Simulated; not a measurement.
# How much do the gradients of Sr3Ti2O7 depend on the method?

Cell: an entry of the Crystallography Open Database (COD) whose atoms were relaxed with PBE, the cell held.

Space group I4/mmm (No. 139); a = 3.8990, c = 20.4000 Å.

| site | Wyckoff | site symmetry | x | y | z |
| --- | --- | --- | --- | --- | --- |
| Sr1 | 2b | 4/mmm | 0.0000 | 0.0000 | 0.5000 |
| Sr2 | 4e | 4mm | 0.0000 | 0.0000 | 0.3153 |
| Ti | 4e | 4mm | 0.0000 | 0.0000 | 0.0979 |
| O6 | 2a | 4/mmm | 0.0000 | 0.0000 | 0.0000 |
| O7 | 4e | 4mm | 0.0000 | 0.0000 | 0.1942 |
| O9 | 8g | 2mm. | 0.0000 | 0.5000 | 0.0963 |

One atom of each set is listed; the run and its k-mesh use a cell of 12 atoms with edges of 10.57, 10.57, 10.57 Å.

First run. The numbers come from a DFT calculation (PBE, plane waves and PAW, scalar-relativistic, 420 eV cutoff, Γ-centred 7×7×7 k-points, Fermi–Dirac smearing 0.02 eV).

```csv
site,V_zz (10²¹ V/m²),η
Sr1,1.35,0.00
Sr2,-4.60,0.00
Ti,0.049,0.00
O6,1.56,0.00
O7,-0.59,0.00
O9,1.22,0.51
```

Second run. The same atoms and settings, except that the functional is r2SCAN and the cutoff is 500 eV.

Task: What does the second run give?

Result: 

```tsv
site	V_zz	η	change of V_zz
Sr1	1.37	0.00	+0.02
Sr2	-4.77	0.00	-0.17
Ti	0.066	0.00	+0.02
O6	1.85	0.00	+0.29
O7	-0.43	0.00	+0.16
O9	1.52	0.39	+0.30
```

The largest change of V_zz is on O9, from 1.22 to 1.52. In per cent, |V_zz| changes by +1 to +4 on Sr, -27 to +25 on O (all sites that start above 0.5).

Without spin–orbit coupling (the program notes it for Sr) the gradients can shift by some per cent, and by up to a factor of two, as the program warns.

Of two timed runs behind this (inputs of 12 atoms), the shorter took 99 s of wall time and the longer 1.7 min, on one thread of Intel Xeon Platinum 8259CL (Skylake/Cascade Lake). Launch command: `dft run input.yaml --threads 1 --pin off --max-ram 2560MiB --backend cpu --events-out ev --progress --plain --runs-dir out`. The hosts were shared with other jobs. The program was a development build.
